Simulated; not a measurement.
## Stability checks on a candidate for CdS₂

It was relaxed at this level from a Materials Project cell.

These are results of DFT PBE, scalar-relativistic, plane waves, PAW, not measurements. Settings of the last relaxation (12-atom cell): 420 eV, 4×4×4 k points, Gaussian smearing of 0.02 eV, no spin polarisation.

```yaml
crystal:
  lattice:
    - [6.40269, 0.00000, 0.00000]
    - [0.00000, 6.40269, 0.00000]
    - [0.00000, 0.00000, 6.40269]
  atoms:
    - { symbol: Cd, position: [0.50000, 0.50000, 0.00000] }
    - { symbol: Cd, position: [0.50000, 0.00000, 0.50000] }
    - { symbol: Cd, position: [0.00000, 0.50000, 0.50000] }
    - { symbol: Cd, position: [0.00000, 0.00000, 0.00000] }
    - { symbol: S, position: [0.09445, 0.90555, 0.40555] }
    - { symbol: S, position: [0.90555, 0.40555, 0.09445] }
    - { symbol: S, position: [0.40555, 0.09445, 0.90555] }
    - { symbol: S, position: [0.59445, 0.59445, 0.59445] }
    - { symbol: S, position: [0.90555, 0.09445, 0.59445] }
    - { symbol: S, position: [0.09445, 0.59445, 0.90555] }
    - { symbol: S, position: [0.59445, 0.90555, 0.09445] }
    - { symbol: S, position: [0.40555, 0.40555, 0.40555] }
```

Energies over the elements count from the elements' standard structures at the same level, with no fitted energy shifts.

Task: These tests were run: energy against the elements; phonons at Γ. What do they show?

Result:

```json
{"test": "energy against the elements", "result": "−0.341 eV/atom"}
{"test": "phonons at Γ", "result": "lowest optical mode 49 cm⁻¹"}
```

It fails none of these tests. Competing phases weren't compared here. Phonons away from Γ weren't computed.

The reference form of S is held partly by dispersion forces, which this level lacks. The run for the phonons used a 4×4×4 k mesh.

Wall time of the runs, where recorded: PBE single point (12 atoms), 18 s; PBE cell relaxation (12 atoms), 2.1 min; PBE phonon run, 17 min. They ran on one thread of Intel Xeon at 2.7 GHz. Launch command: `dft run input.yaml --threads 1 --pin off --max-ram 2560MiB --backend cpu --events-out ev --progress --plain --runs-dir out`. Each time covers all that its run computed. The hosts were shared, so the times are rough. The program was a development build.
